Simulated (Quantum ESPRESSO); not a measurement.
# LaP (Fm-3m) in Quantum ESPRESSO: notebook

One crystal, LaP, is run at these levels: r2SCAN; tasks: single point, equation of state.

All numbers are computed with Quantum ESPRESSO 7.5; they aren't measurements. Logs are shortened: lines on timing, memory, paths and dates and some standing lists are left out, and cuts for length are marked.

## 1. The crystal as given

The structure is cubic, space group Fm-3m (No. 225). Conventional cell: a = 6.025 Å, b = 6.025 Å, c = 6.025 Å, α = 90.00°, β = 90.00°, γ = 90.00°. Around La (site symmetry m-3m) lie 6 P at 3.01 Å. Around P (site symmetry m-3m) lie 6 La at 3.01 Å.

## 2. Single point, r2SCAN, 25.70 Å³/atom

The input, pw.in:

```
&CONTROL
  calculation = 'scf'
  prefix = 'pwscf'
  outdir = './tmp'
  pseudo_dir = './pseudo'
  tstress = .true.
  disk_io = 'nowf'
/
&SYSTEM
  ibrav = 0
  nat = 2
  ntyp = 2
  ecutwfc = 70
  nbnd = 14
  input_dft = 'r2scan'
  occupations = 'smearing'
  smearing = 'fd'
  degauss = 0.00367493
  nosym = .true.
  nr1 = 48
  nr2 = 48
  nr3 = 48
/
&ELECTRONS
  conv_thr = 1d-08
  electron_maxstep = 120
  mixing_beta = 0.5
/
ATOMIC_SPECIES
La   138.9055 La_ONCV_PBE-1.2.upf
P     30.9738 P_ONCV_PBE-1.2.upf
CELL_PARAMETERS angstrom
   0.0000000000    2.9510031525    2.9510031525
   2.9510031525    0.0000000000    2.9510031525
   2.9510031525    2.9510031525    0.0000000000
ATOMIC_POSITIONS crystal
La     0.0000000000    0.0000000000    0.0000000000
P      0.5000000000    0.5000000000    0.5000000000
K_POINTS automatic
6 6 6 0 0 0
```

Potentials or basis: SG15 PBE 1.2.

The run is started by

```bash
OMP_NUM_THREADS=1 mpirun -n 2 pw.x -nk 2 -in pw.in > pw.out
```

pw.out:

```text
This program is part of the open-source Quantum ESPRESSO suite
     for quantum simulation of materials; please cite
         "P. Giannozzi et al., J. Phys.:Condens. Matter 21 395502 (2009);
         "P. Giannozzi et al., J. Phys.:Condens. Matter 29 465901 (2017);
         "P. Giannozzi et al., J. Chem. Phys. 152 154105 (2020);
     in publications or presentations arising from this work. More details at

     IMPORTANT: XC functional enforced from input :
     Exchange-correlation= R2SCAN
                           (   0   0   0   0   0 497 498)
     Any further DFT definition will be discarded
     Please, verify this is what you really want

     K-points division:     npool     =       2
     Subspace diagonalization in iterative solution of the eigenvalue problem:
     a serial algorithm will be used

     G-vector sticks info
     --------------------
     sticks:   dense  smooth     PW     G-vecs:    dense   smooth      PW
     Sum        1189    1189    361                27317    27317    4573

     Using Slab Decomposition

     bravais-lattice index     =            0
     lattice parameter (alat)  =       7.8865  a.u.
     unit-cell volume          =     346.8451 (a.u.)^3
     number of atoms/cell      =            2
     number of atomic types    =            2
     number of electrons       =        16.00
     number of Kohn-Sham states=           14
     kinetic-energy cutoff     =      70.0000  Ry
     charge density cutoff     =     280.0000  Ry
     scf convergence threshold =      1.0E-08
     mixing beta               =       0.5000
     number of iterations used =            8  plain     mixing
     Exchange-correlation= R2SCAN
                           (   0   0   0   0   0 497 498)

     celldm(1)=   7.886486  celldm(2)=   0.000000  celldm(3)=   0.000000
     celldm(4)=   0.000000  celldm(5)=   0.000000  celldm(6)=   0.000000

     crystal axes: (cart. coord. in units of alat)
               a(1) = (   0.000000   0.707107   0.707107 )
               a(2) = (   0.707107   0.000000   0.707107 )
               a(3) = (   0.707107   0.707107   0.000000 )

     reciprocal axes: (cart. coord. in units 2 pi/alat)
               b(1) = ( -0.707107  0.707107  0.707107 )
               b(2) = (  0.707107 -0.707107  0.707107 )
               b(3) = (  0.707107  0.707107 -0.707107 )

     PseudoPot. # 1 for La read from file:
     La_ONCV_PBE-1.2.upf
     Pseudo is Norm-conserving, Zval = 11.0
     Generated using ONCVPSP code by D. R. Hamann
     Using radial grid of  602 points,  8 beta functions with:
                l(1) =   0
                l(2) =   0
                l(3) =   1
                l(4) =   1
                l(5) =   2
                l(6) =   2
                l(7) =   3
                l(8) =   3

     PseudoPot. # 2 for P  read from file:
     P_ONCV_PBE-1.2.upf
     Pseudo is Norm-conserving, Zval =  5.0
     Generated using ONCVPSP code by D. R. Hamann
     Using radial grid of  602 points,  4 beta functions with:
                l(1) =   0
                l(2) =   0
                l(3) =   1
                l(4) =   1

     atomic species   valence    mass     pseudopotential
     La               11.00   138.90550     La( 1.00)
     P                 5.00    30.97380     P ( 1.00)

     No symmetry found

   Cartesian axes

     site n.     atom                  positions (alat units)
         1        La     tau(   1) = (   0.0000000   0.0000000   0.0000000  )
         2        P      tau(   2) = (   0.7071068   0.7071068   0.7071068  )

     number of k points=   112  Fermi-Dirac smearing, width (Ry)=  0.0037

     Number of k-points >= 100: set verbosity='high' to print them.

     Dense  grid:    27317 G-vectors     FFT dimensions: (  48,  48,  48)

     WARNING: libxc functional with ID  497 depends
      on external parameters: check the user_guide of
      QE if you need to modify them or to check their
      default values.

     WARNING: libxc functional with ID  498 depends
      on external parameters: check the user_guide of
      QE if you need to modify them or to check their
      default values.

     Initial potential from superposition of free atoms

     starting charge      15.6770, renormalised to      16.0000
     Starting wfcs are random

     Self-consistent Calculation

     iteration #  1     ecut=    70.00 Ry     beta= 0.50
     Davidson diagonalization with overlap
     ethr =  1.00E-02,  avg # of iterations =  9.8

     total energy              =     -77.24522003 Ry
     estimated scf accuracy    <       0.77190562 Ry

     iteration #  2     ecut=    70.00 Ry     beta= 0.50
     Davidson diagonalization with overlap
     ethr =  4.82E-03,  avg # of iterations =  1.7

     total energy              =     -77.33706443 Ry
     estimated scf accuracy    <       0.12852211 Ry

     iteration #  3     ecut=    70.00 Ry     beta= 0.50
     Davidson diagonalization with overlap
     ethr =  8.03E-04,  avg # of iterations =  4.3

     total energy              =     -77.35438262 Ry
     estimated scf accuracy    <       0.02684734 Ry

     iteration #  4     ecut=    70.00 Ry     beta= 0.50
     Davidson diagonalization with overlap
     ethr =  1.68E-04,  avg # of iterations =  8.9

     total energy              =     -77.36105311 Ry
     estimated scf accuracy    <       0.00085709 Ry

     iteration #  5     ecut=    70.00 Ry     beta= 0.50
     Davidson diagonalization with overlap
     c_bands:  1 eigenvalues not converged
     c_bands:  1 eigenvalues not converged
     c_bands:  1 eigenvalues not converged
     c_bands:  1 eigenvalues not converged
     c_bands:  1 eigenvalues not converged
     c_bands:  1 eigenvalues not converged
[... 28 lines left out ...]
     c_bands:  3 eigenvalues not converged
     c_bands:  1 eigenvalues not converged
     ethr =  5.36E-06,  avg # of iterations = 18.3

     total energy              =     -77.36204110 Ry
     estimated scf accuracy    <       0.00012006 Ry

     iteration #  6     ecut=    70.00 Ry     beta= 0.50
     Davidson diagonalization with overlap
     c_bands:  1 eigenvalues not converged
     c_bands:  1 eigenvalues not converged
     c_bands:  1 eigenvalues not converged
     c_bands:  1 eigenvalues not converged
     c_bands:  1 eigenvalues not converged
     c_bands:  1 eigenvalues not converged
[... 13 lines left out ...]
     c_bands:  1 eigenvalues not converged
     c_bands:  1 eigenvalues not converged
     ethr =  7.50E-07,  avg # of iterations = 13.1

     total energy              =     -77.36205107 Ry
     estimated scf accuracy    <       0.00001086 Ry

     iteration #  7     ecut=    70.00 Ry     beta= 0.50
     Davidson diagonalization with overlap
     c_bands:  1 eigenvalues not converged
     c_bands:  1 eigenvalues not converged
     c_bands:  1 eigenvalues not converged
     c_bands:  1 eigenvalues not converged
     c_bands:  1 eigenvalues not converged
     c_bands:  1 eigenvalues not converged
     ethr =  6.79E-08,  avg # of iterations =  7.4

     total energy              =     -77.36205372 Ry
     estimated scf accuracy    <       0.00000056 Ry

     iteration #  8     ecut=    70.00 Ry     beta= 0.50
     Davidson diagonalization with overlap
     c_bands:  1 eigenvalues not converged
     c_bands:  1 eigenvalues not converged
     c_bands:  1 eigenvalues not converged
     c_bands:  1 eigenvalues not converged
     ethr =  3.51E-09,  avg # of iterations =  6.0

     total energy              =     -77.36205423 Ry
     estimated scf accuracy    <       0.00000003 Ry

     iteration #  9     ecut=    70.00 Ry     beta= 0.50
     Davidson diagonalization with overlap
     c_bands:  1 eigenvalues not converged
     c_bands:  1 eigenvalues not converged
     ethr =  1.81E-10,  avg # of iterations =  5.4

     End of self-consistent calculation

     Number of k-points >= 100: set verbosity='high' to print the bands.

     the Fermi energy is     9.8378 ev

!    total energy              =     -77.36205425 Ry
     estimated scf accuracy    <          7.3E-09 Ry
     smearing contrib. (-TS)   =      -0.00013812 Ry
     internal energy E=F+TS    =     -77.36191614 Ry

     The total energy is F=E-TS. E is the sum of the following terms:
     one-electron contribution =      -2.77107188 Ry
     hartree contribution      =       8.36092852 Ry
     xc contribution           =     -12.18623340 Ry
     ewald contribution        =     -70.76553937 Ry

     convergence has been achieved in   9 iterations

     Computing stress (Cartesian axis) and pressure

          total   stress  (Ry/bohr**3)                   (kbar)     P=       74.56
   0.00050685  -0.00000000  -0.00000000           74.56       -0.00       -0.00
  -0.00000000   0.00050686   0.00000000           -0.00       74.56        0.00
  -0.00000000   0.00000000   0.00050687           -0.00        0.00       74.56

=------------------------------------------------------------------------------=
   JOB DONE.
=------------------------------------------------------------------------------=
```

Wall time 2.2 min (2 MPI ranks of Intel Xeon 6975P-C (Granite Rapids), shared host); peak memory 0.26 GiB.

What came out:

```
Free energy            : -1052.5644 eV
Pressure               : 7.5 GPa
Band gap on the k mesh : none (metal or under the smearing width)
```

Caveat: the k mesh is coarse; the potentials were made for another functional, which shifts forces and pressure.

## 3. Single point, r2SCAN, 26.25 Å³/atom

pw.in, as its differences from that of step 2:

```diff
@@ -32,5 +32,5 @@
 CELL_PARAMETERS angstrom
-   0.0000000000    2.9510031525    2.9510031525
-   2.9510031525    0.0000000000    2.9510031525
-   2.9510031525    2.9510031525    0.0000000000
+   0.0000000000    2.9717855496    2.9717855496
+   2.9717855496    0.0000000000    2.9717855496
+   2.9717855496    2.9717855496    0.0000000000
 ATOMIC_POSITIONS crystal
```

Potentials or basis: SG15 PBE 1.2.

The run is started by

```bash
OMP_NUM_THREADS=1 mpirun -n 2 pw.x -nk 2 -in pw.in > pw.out
```

Wall time 2.2 min (2 MPI ranks of Intel Xeon 6975P-C (Granite Rapids), shared host); peak memory 0.28 GiB.

Results (log left out):

* Free energy: -1052.6079 eV
* Pressure: 5.3 GPa
* Band gap on the k mesh: none (metal or under the smearing width)

Caveat: the k mesh is coarse; the potentials were made for another functional, which shifts forces and pressure.

## 4. Single point, r2SCAN, 26.79 Å³/atom

pw.in, as its differences from that of step 3:

```diff
@@ -32,5 +32,5 @@
 CELL_PARAMETERS angstrom
-   0.0000000000    2.9717855496    2.9717855496
-   2.9717855496    0.0000000000    2.9717855496
-   2.9717855496    2.9717855496    0.0000000000
+   0.0000000000    2.9922812700    2.9922812700
+   2.9922812700    0.0000000000    2.9922812700
+   2.9922812700    2.9922812700    0.0000000000
 ATOMIC_POSITIONS crystal
```

The run is started by

```bash
OMP_NUM_THREADS=1 mpirun -n 2 pw.x -nk 2 -in pw.in > pw.out
```

Run time: 2.5 min. Hardware: 2 MPI ranks of Intel Xeon 6975P-C (Granite Rapids), shared host; peak memory 0.28 GiB.

The run converged. Its results:

| Property | Result |
| --- | --- |
| Free energy | -1052.6377 eV |
| Pressure | 3.4 GPa |
| Band gap on the k mesh | none (metal or under the smearing width) |

Caveat: the k mesh is coarse; the potentials were made for another functional, which shifts forces and pressure.

## 5. Single point, r2SCAN, 27.34 Å³/atom

pw.in, as its differences from that of step 4:

```diff
@@ -32,5 +32,5 @@
 CELL_PARAMETERS angstrom
-   0.0000000000    2.9922812700    2.9922812700
-   2.9922812700    0.0000000000    2.9922812700
-   2.9922812700    2.9922812700    0.0000000000
+   0.0000000000    3.0125000000    3.0125000000
+   3.0125000000    0.0000000000    3.0125000000
+   3.0125000000    3.0125000000    0.0000000000
 ATOMIC_POSITIONS crystal
```

The run is started by

```bash
OMP_NUM_THREADS=1 mpirun -n 2 pw.x -nk 2 -in pw.in > pw.out
```

It took 2.9 min on 2 MPI ranks of Intel Xeon 6975P-C (Granite Rapids), shared host; peak memory 0.28 GiB.

It converged, with:

| Item | Value |
| --- | --- |
| Free energy | -1052.6551 eV |
| Pressure | 1.7 GPa |
| Band gap on the k mesh | none (metal or under the smearing width) |

Caveat: the k mesh is coarse; the potentials were made for another functional, which shifts forces and pressure.

## 6. Single point, r2SCAN, 27.89 Å³/atom

pw.in, as its differences from that of step 5:

```diff
@@ -32,5 +32,5 @@
 CELL_PARAMETERS angstrom
-   0.0000000000    3.0125000000    3.0125000000
-   3.0125000000    0.0000000000    3.0125000000
-   3.0125000000    3.0125000000    0.0000000000
+   0.0000000000    3.0324509125    3.0324509125
+   3.0324509125    0.0000000000    3.0324509125
+   3.0324509125    3.0324509125    0.0000000000
 ATOMIC_POSITIONS crystal
```

Potentials or basis: SG15 PBE 1.2.

The run is started by

```bash
OMP_NUM_THREADS=1 mpirun -n 2 pw.x -nk 2 -in pw.in > pw.out
```

Run time: 2.5 min. Hardware: 2 MPI ranks of Intel Xeon 6975P-C (Granite Rapids), shared host; peak memory 0.3 GiB.

It converged, with:

| Quantity | Value |
| --- | --- |
| Free energy | -1052.6611 eV |
| Pressure | 0.1 GPa |
| Band gap on the k mesh | none (metal or under the smearing width) |

Caveat: the k mesh is coarse; the potentials were made for another functional, which shifts forces and pressure.

## 7. Single point, r2SCAN, 28.43 Å³/atom

pw.in, as its differences from that of step 6:

```diff
@@ -32,5 +32,5 @@
 CELL_PARAMETERS angstrom
-   0.0000000000    3.0324509125    3.0324509125
-   3.0324509125    0.0000000000    3.0324509125
-   3.0324509125    3.0324509125    0.0000000000
+   0.0000000000    3.0521427040    3.0521427040
+   3.0521427040    0.0000000000    3.0521427040
+   3.0521427040    3.0521427040    0.0000000000
 ATOMIC_POSITIONS crystal
```

The run is started by

```bash
OMP_NUM_THREADS=1 mpirun -n 2 pw.x -nk 2 -in pw.in > pw.out
```

It took 2.5 min on 2 MPI ranks of Intel Xeon 6975P-C (Granite Rapids), shared host; peak memory 0.28 GiB.

Results (log left out):

```yaml
Free_energy: -1052.6569 eV
Pressure: -1.3 GPa
Band_gap_on_the_k_mesh: none (metal or under the smearing width)
```

Caveat: the k mesh is coarse; the potentials were made for another functional, which shifts forces and pressure.

## 8. Single point, r2SCAN, 28.98 Å³/atom

pw.in, as its differences from that of step 7:

```diff
@@ -32,5 +32,5 @@
 CELL_PARAMETERS angstrom
-   0.0000000000    3.0521427040    3.0521427040
-   3.0521427040    0.0000000000    3.0521427040
-   3.0521427040    3.0521427040    0.0000000000
+   0.0000000000    3.0715836275    3.0715836275
+   3.0715836275    0.0000000000    3.0715836275
+   3.0715836275    3.0715836275    0.0000000000
 ATOMIC_POSITIONS crystal
```

The run is started by

```bash
OMP_NUM_THREADS=1 mpirun -n 2 pw.x -nk 2 -in pw.in > pw.out
```

Run time: 2.6 min. Hardware: 2 MPI ranks of Intel Xeon 6975P-C (Granite Rapids), shared host; peak memory 0.3 GiB.

Results (log left out):

* Free energy: -1052.6434 eV
* Pressure: -2.6 GPa
* Band gap on the k mesh: none (metal or under the smearing width)

Caveat: the k mesh is coarse; the potentials were made for another functional, which shifts forces and pressure.

## 9. Equation of state, r2SCAN

Potentials or basis: SG15 PBE 1.2.

No new run: the results of the series are fitted here.

Results:

```
Equilibrium volume                      : 27.93 Å³/atom
Bulk modulus                            : 76 GPa
Pressure derivative of the bulk modulus : 4.0
```

Energy against volume, from the lowest point:
```tsv
volume (Å³/atom)	energy (meV/atom)
25.699	48.36
26.245	26.57
26.792	11.67
27.339	3.01
27.886	0.00
28.432	2.11
28.979	8.85
```

Caveat: the potentials were made for another functional, which shifts forces and pressure.
